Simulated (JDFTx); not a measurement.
Wanted: the native input for a JDFTx 1.7.0 (patched build) run.

- Task: relaxation of cell and atoms
- Functional: PBE
- Dispersion: D2
- Potentials or basis: PseudoDojo-SR-PBE-0.5-standard
- Cutoff: 1143 eV
- Density cutoff: 9143 eV
- k mesh: 8 × 8 × 8
- Occupations: fermi-dirac, width 0.05 eV
- Spin: no spin polarisation
- Bands: 14
- Density cutoff over wavefunction cutoff: 8
- Max SCF steps: 100
- SCF threshold on the energy: 1e-09 Ha
- Solver of the electrons: scf
- Further solve for the empty bands: no

Crystal: BaO.

```
Ba O
1.0
     0.00000    2.75000    2.75000
     2.75000    0.00000    2.75000
     2.75000    2.75000    0.00000
Ba O
1 1
Cartesian
  0.0000 0.0000 0.0000
  2.7500 2.7500 2.7500
```

These files were run (other wordings do the same):

BaO.in

```
lattice \
    0.0000000000     2.7500000000     2.7500000000 \
    2.7500000000     0.0000000000     2.7500000000 \
    2.7500000000     2.7500000000     0.0000000000
latt-scale 1.889726124626 1.889726124626 1.889726124626
coords-type Lattice
ion Ba     0.0000000000     0.0000000000     0.0000000000 1
ion O      0.5000000000     0.5000000000     0.5000000000 1

ion-species pseudo/Ba.upf
ion-species pseudo/O.upf
elec-cutoff 42 336
elec-ex-corr gga-PBE
van-der-waals
kpoint-folding 8 8 8
elec-smearing Fermi 0.0018374661
elec-n-bands 14
electronic-SCF nIterations 100 energyDiffThreshold 1e-09
electronic-minimize nIterations 30 energyDiffThreshold 1e-7
forces-output-coords Cartesian
lattice-minimize nIterations 40 energyDiffThreshold 1e-6

dump-name run.$VAR
dump End Ecomponents EigStats BandEigs Kpoints Forces Stress
```

Potentials or basis: PseudoDojo-SR-PBE-0.5-standard.

Launch:

```sh
$ jdftx -c 1 -i BaO.in -o BaO.out
```

It gave:

* Relaxed volume: 20.66 Å³/atom
* Relaxed cell: a = 3.881 Å, b = 3.881 Å, c = 3.881 Å, α = 60.00°, β = 60.00°, γ = 60.00°
* Space group after relaxing (to 0.05 Å): Fm-3m (No. 225)
* Energy gained by relaxing: 0.2 meV/atom
* Ionic steps: 5
* Pressure after relaxing: 0.0 GPa
* Band gap on the k mesh: 1.96 eV, direct

Caveat: spin-orbit coupling is left out, which moves the levels of the heavy elements.

Run time: 7.5 min on 1 thread of Arm Neoverse V1, with other jobs on the host, peak memory 0.16 GiB.
